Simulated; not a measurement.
# Mo2N: convergence and cost

One table from this session's results is given with a row withheld; the runs are named, their logs left out.

Computed with an electronic-structure code (DFT PBE, scalar-relativistic, plane waves, PAW, unless a step's input says otherwise).

3 further runs of the same task are left out: 3 for a known fault of the program. Runs told in other sessions of the task aren't counted.

### The system as given

The structure is tetragonal, space group I4_1/amd (No. 141). The conventional cell has a = 4.200 Å, b = 4.200 Å, c = 8.000 Å, α = 90.00°, β = 90.00°, γ = 90.00°. Mo (site symmetry 2mm) has 3 N at 2.06 to 2.10 Å in its first shell of neighbours. Around N (site symmetry -4m2) lie 6 Mo at 2.06 to 2.10 Å.

Coordinates:

```
CELL_PARAMETERS angstrom
-2.10000 2.10000 4.00000
2.10000 -2.10000 4.00000
2.10000 2.10000 -4.00000
ATOMIC_POSITIONS crystal
Mo 0.25800 0.25800 0.00000
Mo 0.00800 0.50800 0.50000
Mo 0.49200 0.99200 0.50000
Mo 0.74200 0.74200 0.00000
N 0.00000 0.00000 0.00000
N 0.75000 0.25000 0.50000
```

The structure comes from the Crystallography Open Database; it is used as listed.

The first run:

Contents of input.yaml:

```yaml
crystal:
  lattice:
    - [-2.1, 2.1, 4.0]
    - [2.1, -2.1, 4.0]
    - [2.1, 2.1, -4.0]
  atoms:
    - { symbol: Mo, position: [0.258, 0.258, 0.0], spin: 1.0 }
    - { symbol: Mo, position: [0.008, 0.508, 0.5], spin: 1.0 }
    - { symbol: Mo, position: [0.492, 0.992, 0.5], spin: 1.0 }
    - { symbol: Mo, position: [0.742, 0.742, 0.0], spin: 1.0 }
    - { symbol: "N", position: [0.0, 0.0, 0.0] }
    - { symbol: "N", position: [0.75, 0.25, 0.5] }
basis:
  ecutwfc: 420
kpoints:
  mp_grid: { grid: [6, 6, 6] }
hamiltonian:
  xc: pbe
scf:
  occupations: { method: gaussian, width: 0.1 }
output:
  forces: true
  stress: true
  eigenvalues: true
  populations: true
magnetization:
  spin_polarized: true
```

Started as:

```
dft run input.yaml --threads 1 --pin off --max-ram 2560MiB --backend cpu --events-out ev --progress --plain --runs-dir out
```

Among the steps run: A first look at the start; Base run on a denser mesh; Plane-wave cutoff set to 150 eV; Plane-wave cutoff set to 200 eV; Plane-wave cutoff set to 250 eV; Plane-wave cutoff: 300 eV; Plane-wave cutoff: 350 eV; Plane-wave cutoff: 380 eV; Plane-wave cutoff: 460 eV; Plane-wave cutoff: 520 eV; Plane-wave cutoff set to 600 eV; Plane-wave cutoff set to 700 eV; Plane-wave cutoff set to 850 eV.

One of the session's tables, all rows but one given; the rest of the session is left out.

It belongs to the step «What the plane-wave cutoff changes». 

| cutoff (eV) | ΔE (meV/atom) | pressure (GPa) | largest change of a force component (eV/Å) |
| --- | --- | --- | --- |
| 150 | 15570 | 13.62 | 3.895 |
| 200 | 3298 | 19.34 | 0.077 |
| 250 | 662 | 7.12 | 0.269 |
| 300 | 135 | 10.11 | 0.001 |
| 350 | 24.0 | 10.72 | 0.003 |
| 380 | 8.86 | 10.63 | 0.000 |
| 420 | 2.63 | 10.62 | 0.000 |
| 460 | 0.90 | 10.62 | 0.000 |
| 520 | 0.39 | 10.62 | 0.000 |
| 600 | 0.21 | 10.61 | 0.000 |
| 700 | ? | ? | ? |
| 850 | 0.00 | 10.61 | 0.000 |

Q: Estimate the row for cutoff (eV) = 700 from the others.

Worked estimate for «ΔE (meV/atom)». A straight line through the neighbours (600, 0.21) and (850, 0.00) gives 0.21 + (0.00 − 0.21) × (700 − 600) / (850 − 600) = 0.13; a parabola fitted to 3 rows on both sides gives 0.06.

The run gave: ΔE (meV/atom): 0.08; pressure (GPa): 10.61; largest change of a force component (eV/Å): 0.000. In «ΔE (meV/atom)» the line misses by +0.05 and the parabola by -0.02.

Caveats from the session: The listed cell is far from this method's equilibrium (10.6 GPa, forces up to 0.40 eV/Å), so its values are not those of the relaxed crystal. The settings are coarse, so take the values as rough. Warnings in the runs' records: cutoff below recommended, seeded moment not kept.

Run times: 13 of the runs behind this (PBE single point; inputs of 6 atoms) needed 9.2 to 56 s of wall time each (median 19 s), on one thread of Arm Neoverse V1 or Arm Neoverse V2. The hosts were shared, so the times are rough. The program was a development build.
